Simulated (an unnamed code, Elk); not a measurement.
# Density of states of Ti

```cif
data_structure
_symmetry_space_group_name_H-M 'Im-3m'
_symmetry_Int_Tables_number 229
_cell_length_a 3.2820
_cell_length_b 3.2820
_cell_length_c 3.2820
_cell_angle_alpha 90.000
_cell_angle_beta 90.000
_cell_angle_gamma 90.000
_cell_volume 35.35
loop_
_atom_site_label
_atom_site_type_symbol
_atom_site_symmetry_multiplicity
_atom_site_Wyckoff_symbol
_atom_site_fract_x
_atom_site_fract_y
_atom_site_fract_z
_atom_site_occupancy
Ti1 Ti 2 a 0.00000 0.00000 0.00000 1
```

The runs use the primitive cell with vectors (-1.641, 1.641, 1.641), (1.641, -1.641, 1.641), (1.641, 1.641, -1.641) Å, to which the k mesh refers.

The structure is cubic, space group Im-3m (No. 229). Conventional cell: a = 3.282 Å, b = 3.282 Å, c = 3.282 Å, α = 90.00°, β = 90.00°, γ = 90.00°. Ti (site symmetry m-3m) has 8 Ti at 2.84 Å as nearest neighbours.

The cell is a measured one (Crystallography Open Database entry 9012924); the temperature and pressure of the measurement aren't taken into account, and nothing was relaxed.

Level of theory: DFT, PBE, all-electron APW+lo, Dirac cores, scalar-relativistic bands in Elk 11.2.3 with local patches.

Numerical set-up: a Γ-centred 12×12×12 k mesh, Fermi–Dirac smearing of 0.0272 eV, R·Kmax = 8 on the mean sphere radius, lmax = 10, no spin polarisation; the unnamed code's LAPW agrees with Elk's plain run of this crystal in finding no gap (where the two part, Elk's levels and gaps are left out).

States per eV and cell, averaged over 0.6 eV, from -6.1 to 5.9 eV, with energies (bin centres) from the Fermi level; empty bins are left out. The partial columns, the largest 4 alone, are parts inside the muffin-tin spheres by angular momentum, or the part between the spheres (interstitial), summed over atoms of an element.

```
E (eV)  total  Ti d  interstitial  Ti p  Ti s
  -5.9   0.01  0.00          0.01  0.00  0.00
  -5.3   0.07  0.00          0.04  0.00  0.02
  -4.8   0.11  0.00          0.07  0.01  0.04
  -4.2   0.16  0.01          0.10  0.01  0.05
  -3.6   0.22  0.02          0.13  0.02  0.06
  -3.0   0.34  0.05          0.19  0.03  0.07
  -2.4   0.68  0.21          0.33  0.04  0.10
  -1.9   1.20  0.54          0.51  0.06  0.09
  -1.3   0.97  0.52          0.37  0.05  0.03
  -0.7   1.43  0.89          0.46  0.08  0.00
  -0.1   2.47  1.59          0.72  0.15  0.01
   0.5   1.90  1.27          0.50  0.11  0.01
   1.0   0.59  0.46          0.11  0.02  0.00
   1.6   0.71  0.59          0.10  0.01  0.00
   2.2   1.95  1.69          0.22  0.02  0.01
   2.8   2.97  2.70          0.23  0.02  0.01
   3.3   2.13  1.92          0.16  0.03  0.02
   3.9   0.83  0.72          0.08  0.03  0.01
   4.5   0.54  0.41          0.08  0.04  0.01
   5.1   0.44  0.30          0.09  0.05  0.01
   5.7   0.37  0.22          0.09  0.05  0.01
```

**Question.** Which of the resolved shells contributes most within 0.3 eV of the Fermi level?

**Answer.** Ti d, with 64 % of all states there; Ti p follows with 6 %.

**Question.** Where is the centre of the filled Ti d states between -15 eV and the top of the filled states?

**Answer.** -0.97 eV from the Fermi level.

Wall times: unnamed code, 7.4 s, on one thread (processor not recorded). The unnamed code was a development build.
